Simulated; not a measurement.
# CdO under changes of volume

One of the cells (16.468 Å³/atom); the others are scaled copies at fixed shape and fractional positions:

```
CELL_PARAMETERS angstrom
3.64389 0.00000 0.00000
-1.82195 3.15571 0.00000
0.00000 0.00000 5.72849
ATOMIC_POSITIONS crystal
Cd 0.33333 0.66667 0.99866
Cd 0.66667 0.33333 0.49866
O 0.33333 0.66667 0.38624
O 0.66667 0.33333 0.88624
```

Measurements of this composition are mostly on another form, of space group No. 225.

* Program: an electronic-structure code
* Functional: PBEsol
* Potentials or basis: all-electron LAPW, scalar-relativistic
* Cutoff: 326 eV (chosen from the basis error)
* Basis error allowed: 0.002 eV/atom
* k mesh: 8 × 8 × 5
* Occupations: fermi-dirac, width 0.05 eV
* Spin: no spin polarisation

```csv
volume (Å³/atom),energy over the lowest point (meV/atom),pressure (GPa),largest force (eV/Å)
15.480,8.67,4.6,0.024
15.809,1.87,2.1,0.014
16.139,0.00,-0.2,0.006
16.468,2.53,-2.2,0.002
16.797,?,?,?
17.127,18.93,-5.6,0.017
17.456,31.98,-7.0,0.024
```

Question: What does the run at 16.797 Å³/atom give?

Answer: Energy over the lowest point 8.98 meV/atom; pressure -4.0 GPa; largest force 0.010 eV/Å.

Worked out: A Birch-Murnaghan fit of order 3 (a polynomial in V^(-2/3)) to the other rows has its minimum at 16.11 Å³/atom with B0 = V·E''(V) = 106 GPa and B' = 4.6 at fixed shape and positions, which overstates the stiffness. It gives 8.97 meV/atom at 16.797 Å³/atom, against the run's 8.98, and -dE/dV = -4.0 GPa, against -4.0.

Energies are extrapolated to zero smearing.

Run times: 7 timed runs behind this (PBEsol single point; inputs of 4 atoms) needed 35 to 36 s of wall time each (median 35 s), on 2 threads of Arm Neoverse V1. Launch command: `dft run input.yaml --threads 2 --pin off --max-ram 6144MiB --backend cpu --events-out ev --progress --plain --runs-dir out`. The hosts were shared, so the times are rough. The program was a development build.
